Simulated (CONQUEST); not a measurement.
# BP under changes of volume

One of the cells (11.682 Å³/atom); the others are scaled copies at fixed shape and fractional positions:

```
P B
1.0
     3.20885    0.00000    0.00000
     0.00000    3.20885    0.00000
     0.00000    0.00000    4.53800
P B
2 2
Direct
  0.00000 0.50000 0.25000
  0.50000 0.00000 0.75000
  0.00000 0.00000 0.00000
  0.50000 0.50000 0.50000
```

```yaml
Program: CONQUEST 1.3
Functional: LDA
Potentials_or_basis: PseudoDojo NC LDA, DZP, grid of 32 × 32 × 48 points
k_mesh: 8 × 8 × 6
Occupations: fermi-dirac, width 0.05 eV
Spin: no spin polarisation
```

| volume (Å³/atom) | energy over the lowest point (meV/atom) | pressure (GPa) | gap on the mesh (eV) |
| --- | --- | --- | --- |
| 10.981 | 11.45 | 7.8 | 1.11 |
| 11.214 | 2.98 | 3.9 | 1.13 |
| 11.448 | 0.00 | 0.3 | 1.15 |
| 11.682 | 2.00 | -2.9 | 1.18 |
| 11.915 | ? | ? | ? |
| 12.149 | 19.46 | -8.8 | 1.22 |
| 12.383 | 34.04 | -11.1 | 1.24 |

Task: What does the run at 11.915 Å³/atom give?

Result: Energy over the lowest point 8.59 meV/atom; pressure -6.0 GPa; gap on the mesh 1.20 eV.

Worked out: A Birch-Murnaghan fit of order 3 (a polynomial in V^(-2/3)) to the other rows has its minimum at 11.47 Å³/atom with B0 = V·E''(V) = 168 GPa and B' = 3.6. It gives 8.63 meV/atom at 11.915 Å³/atom, against the run's 8.59, and -dE/dV = -6.0 GPa, against -6.0. A straight line through the other rows of the gap, of slope 1.1 eV per unit of ln V, gives 1.20 eV, against the run's 1.20.

Energies are extrapolated to zero smearing.

Caveats: the basis of atomic orbitals isn't converged, which shifts pressures, moduli and gaps; the run breaks the cell's symmetry a little (some runs).

A mesh can miss the band edges.

Time and hardware: 7 timed runs behind this (LDA equation of state) took 43 to 47 s of wall time each (median 43 s), on one thread of AMD EPYC 9R45 (Zen 5). Launch command: `Conquest`. The hosts were shared with other jobs.
